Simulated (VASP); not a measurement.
NbH, 2 atoms in the cell. The structure is tetragonal, space group I4/mmm (No. 139). Conventional cell: a = 3.214 Å, b = 3.214 Å, c = 3.969 Å, α = 90.00°, β = 90.00°, γ = 90.00°. Nb (site symmetry 4/mmm) is surrounded by 6 H at 1.98 to 2.27 Å. H (site symmetry 4/mmm) has 6 Nb at 1.98 to 2.27 Å as nearest neighbours. The cell comes from a database or a generator and needn't be the stable form of this composition.

| Item | Value |
| --- | --- |
| Program | VASP 6.6.1 |
| Task | single point |
| Functional | PBE |
| Potentials or basis | VASP PAW PBE potentials, release 64 (Nb_sv_GW, H_GW) |
| Cutoff | 500 eV |
| k mesh | 7 × 7 × 7 |
| Occupations | gaussian, width 0.02 eV |
| Spin | no spin polarisation |
| Further INCAR settings | ALGO = Fast; EDIFF = 1e-07; NBANDS = 14 |

Potentials or basis: VASP PAW PBE potentials, release 64 (Nb_sv_GW, H_GW).

The run is started by

```sh
$ cat potpaw_PBE.64/Nb_sv_GW/POTCAR potpaw_PBE.64/H_GW/POTCAR > POTCAR
$ mpirun -np 1 vasp_std > vasp.out
```

Hardware: 1 thread of Intel(R) Xeon(R) 6975P-C (Granite Rapids), on a shared host.

Problem. How long does it take, and how much memory?

Solution. Wall time 10 s on 1 thread of Intel(R) Xeon(R) 6975P-C (Granite Rapids), with other jobs on the host, peak memory 0.15 GiB. Counts: scf iterations 18, k points 40.
